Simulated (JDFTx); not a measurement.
Na3P:

```
P Na
1.0
     4.98000    0.00000    0.00000
    -2.49000    4.31281    0.00000
     0.00000    0.00000    8.79700
P Na
2 6
Direct
  0.66667 0.33333 0.75000
  0.33333 0.66667 0.25000
  0.66667 0.33333 0.41700
  0.33333 0.66667 0.91700
  0.66667 0.33333 0.08300
  0.33333 0.66667 0.58300
  0.00000 0.00000 0.75000
  0.00000 0.00000 0.25000
```

```yaml
Program: JDFTx 1.7.0 (patched build)
Task: relaxation of cell and atoms
Functional: PBEsol
Potentials_or_basis: PseudoDojo-SR-PBEsol-0.4.1-standard with smoothed tails
Cutoff: 1197 eV
Density_cutoff: 9578 eV
k_mesh: 2 × 2 × 1
Occupations: fermi-dirac, width 0.05 eV
Spin: no spin polarisation
```

At the start: pressure -0.6 GPa; volume 23.62 Å³/atom.

How do energy, volume and symmetry change on relaxing?

Over 7 steps the energy falls by 3.1 meV/atom and the volume is 23.09 Å³/atom (-2.2 %); space group P6_3/mmc (No. 194, to 0.05 Å).

Step by step:
```csv
step,energy change (eV),largest force (eV/Å),pressure (GPa),volume (Å³)
1,0.0000,0.1202,-0.57,188.94
2,-0.0085,0.0886,-0.47,188.10
3,-0.0237,0.0177,-0.12,185.56
4,-0.0251,0.0038,-0.03,184.90
5,-0.0252,0.0009,-0.01,184.75
6,-0.0252,0.0002,0.00,184.72
7,-0.0252,0.0001,0.00,184.71
```

Final structure:
```cif
data_structure
_symmetry_space_group_name_H-M 'P 1'
_symmetry_Int_Tables_number 1
_cell_length_a 4.9772
_cell_length_b 4.9772
_cell_length_c 8.6098
_cell_angle_alpha 90.000
_cell_angle_beta 90.000
_cell_angle_gamma 120.000
_cell_volume 184.71
loop_
_atom_site_label
_atom_site_type_symbol
_atom_site_fract_x
_atom_site_fract_y
_atom_site_fract_z
_atom_site_occupancy
P1 P 0.66667 0.33333 0.75000 1
P2 P 0.33333 0.66667 0.25000 1
Na1 Na 0.66667 0.33333 0.42066 1
Na2 Na 0.33333 0.66667 0.92066 1
Na3 Na 0.66667 0.33333 0.07934 1
Na4 Na 0.33333 0.66667 0.57934 1
Na5 Na 0.00000 0.00000 0.75000 1
Na6 Na 0.00000 0.00000 0.25000 1
```

Caveat: the k mesh is coarse (spacing up to 0.73 Å⁻¹), so the values aren't converged.

Timing: the PBEsol cell relaxation behind this (8 atoms in its input) took 5.7 min of wall time on one thread of Arm Neoverse V1. Launch command: `jdftx -c 1 -i Na3P.in -o Na3P.out`. The host was shared, so the time is rough.
